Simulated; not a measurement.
Crystal: PtS2.

```
CELL_PARAMETERS angstrom
3.54320 0.00000 0.00000
-1.77160 3.06850 0.00000
0.00000 0.00000 5.03880
ATOMIC_POSITIONS crystal
Pt 0.00000 0.00000 0.00000
S 0.66667 0.33333 0.77300
S 0.33333 0.66667 0.22700
```

| Item | Value |
| --- | --- |
| Program | unnamed code |
| Task | relaxation of cell and atoms |
| Functional | PBE0 |
| Potentials or basis | built-in PAW |
| Cutoff | 420 eV (not typed: the program's choice for these potentials) |
| k mesh | 6 × 6 × 4 |
| Occupations | fermi-dirac, width 0.05 eV |
| Spin | no spin polarisation |

At the start: volume 18.26 Å³/atom.

Q: How do energy, volume and symmetry change on relaxing?

A: It ends after 17 steps and the volume is 23.60 Å³/atom (+29.2 %); space group P-3m1 (No. 164, to 0.05 Å).

Step by step:
| step | energy change (eV) | largest force (eV/Å) | volume (Å³) |
| --- | --- | --- | --- |
| 1 | 0.0000 | 0.8918 | 54.78 |
| 2 | -0.0846 | 0.2260 | 57.47 |
| 3 | -0.1064 | 0.0037 | 60.60 |
| 4 | -0.1162 | 0.0699 | 62.39 |
| 5 | -0.1166 | 0.0051 | 62.29 |
| 6 | -0.1243 | 0.0076 | 62.29 |
| 7 | -0.1279 | 0.0055 | 63.49 |
| 8 | -0.1322 | 0.0322 | 65.96 |
| 9 | -0.1328 | 0.0067 | 66.80 |
| 10 | -0.1328 | 0.0185 | 68.14 |
| 11 | -0.1329 | 0.0022 | 67.94 |
| 12 | -0.1349 | 0.0029 | 67.94 |
| 13 | -0.1351 | 0.0018 | 68.73 |
| 14 | -0.1350 | 0.0168 | 70.37 |
| 15 | -0.1350 | 0.0023 | 70.69 |
| 16 | -0.1350 | 0.0004 | 70.80 |
| 17 | -0.1356 | 0.0005 | 70.80 |

Final structure:
```
Pt S
1.0
     3.52581    0.00000    0.00000
    -1.76291    3.05344    0.00000
     0.00000    0.00000    6.57673
Pt S
1 2
Cartesian
  0.0000 0.0000 0.0000
  1.7629 1.0178 5.3516
  0.0000 2.0356 1.2251
```

Caveat: the volume moved by over 15 %; the plane-wave basis is chosen anew once the cell has moved, so the energies of steps on either side of that aren't comparable; this functional lacks dispersion, which binds the layers, so the pressure and a relaxed spacing across them are unreliable, and here the layers came unbound; the PAW data sets come from PBE, with cores solved anew for the run's functional, which leaves a small shift of forces and pressure.

Run time: the PBE0 cell relaxation behind this (3 atoms in its input) took 4.2 min on one NVIDIA H100 GPU, with 2 threads of AMD EPYC 7R13 (Zen 3). The host was shared with other jobs. The program was a development build.
